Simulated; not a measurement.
# Time and memory for ZrO2

```yaml
crystal:
  lattice:
    - [5.26, 0.0, 0.0]
    - [0.0, 5.068, 0.0]
    - [0.0, 0.0, 5.077]
  atoms:
    - { symbol: Zr, position: [0.97, 0.733, 0.75] }
    - { symbol: Zr, position: [0.03, 0.267, 0.25] }
    - { symbol: Zr, position: [0.47, 0.267, 0.75] }
    - { symbol: Zr, position: [0.53, 0.733, 0.25] }
    - { symbol: O, position: [0.639, 0.932, 0.894] }
    - { symbol: O, position: [0.361, 0.068, 0.394] }
    - { symbol: O, position: [0.139, 0.068, 0.894] }
    - { symbol: O, position: [0.861, 0.932, 0.394] }
    - { symbol: O, position: [0.771, 0.463, 0.0] }
    - { symbol: O, position: [0.229, 0.537, 0.5] }
    - { symbol: O, position: [0.271, 0.537, 0.0] }
    - { symbol: O, position: [0.729, 0.463, 0.5] }
kpoints:
  mp_grid: { grid: [4, 5, 5] }
scf:
  occupations: { method: fermi_dirac, width: 0.02 }
hamiltonian:
  xc: pbe
  pseudopotentials: { kind: paw, frozen_core: stored }
output:
  forces: true
  stress: true
  populations: true
  efg: { quadrupole_moments_barn: { Zr: -0.176, O: -0.02558 } }
```

```sh
dft run input.yaml --threads 1 --pin off --max-ram 3072MiB --backend cpu --events-out ev --progress --plain --runs-dir out
```

It runs on 1 thread of AMD EPYC 9R45 (Zen 5) (x86_64; 16 cores open to the job, memory cap 3.0 GiB, no GPU), a shared host with a load of 0.2 a core.

Q: How much time and memory should be set aside?

A: About 6.8 s of wall time (6.7 s of CPU time) and 0.51 GiB. The run holds 96 valence electrons in 60 bands, about 2629 plane waves a k-point and 27 irreducible k-points, and took 7 SCF iterations. Times on a shared host vary by tens of per cent.
